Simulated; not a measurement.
# AlN (P6_3mc)

The calculation used DFT r2SCAN, scalar-relativistic, plane waves, PAW.

Settings: cutoff 500 eV, Γ-centred mesh 12×12×6 on the computed 4-atom cell, Gaussian smearing of 0.02 eV; no spin polarisation.

The structure is relaxed at this level of theory with its symmetry kept.

```cif
data_structure
_symmetry_space_group_name_H-M 'P 1'
_symmetry_Int_Tables_number 1
_cell_length_a 3.1067
_cell_length_b 3.1067
_cell_length_c 4.9785
_cell_angle_alpha 90.000
_cell_angle_beta 90.000
_cell_angle_gamma 120.000
_cell_volume 41.61
loop_
_atom_site_label
_atom_site_type_symbol
_atom_site_fract_x
_atom_site_fract_y
_atom_site_fract_z
_atom_site_occupancy
Al1 Al 0.33333 0.66667 0.99920 1
Al2 Al 0.66667 0.33333 0.49920 1
N1 N 0.33333 0.66667 0.38080 1
N2 N 0.66667 0.33333 0.88080 1
```

- Space group: P6_3mc (No. 186)
- Volume per atom: 10.40 Å³
- Formation energy from the elements' standard states (uncorrected): -1.631 eV/atom
- Generalised Kohn–Sham band gap: 4.88 eV, direct at Γ
- Löwdin character of the top 1 eV of the valence band: N 2p 91 %
- Löwdin character of the lowest 1 eV of the conduction band: Al 3p 39 %, N 2s 27 %, Al 3s 17 %, unprojected 10 %
- Electron masses at the edge by Cartesian direction of the standard setting (m_e; degenerate bands sorted by energy; no spin-orbit coupling): x: 0.31; y: 0.31; z: 0.30
- Hole masses at the edge by Cartesian direction of the standard setting (m_e; degenerate bands sorted by energy; no spin-orbit coupling): x: 4.4; y: 4.4; z: 0.25
- Bulk modulus: 210 GPa
- Its pressure derivative: 3.8
- Bader charges (e): Al (2 in the cell) 2.49, N (2 in the cell) -2.49

Run times: 13 of the runs behind this took 4.1 to 92 s of wall time each (median 23 s), on one thread of AMD EPYC 9R45 (Zen 5) or Intel Xeon Platinum 8259CL (Skylake/Cascade Lake), where recorded. Of these: r2SCAN fixed-volume relaxation (7 runs), 10 to 34 s each; r2SCAN cell relaxation, 39 s; r2SCAN single point, 92 s. This isn't a like-for-like benchmark. Some hosts were shared, so the times are rough. The program was a development build.
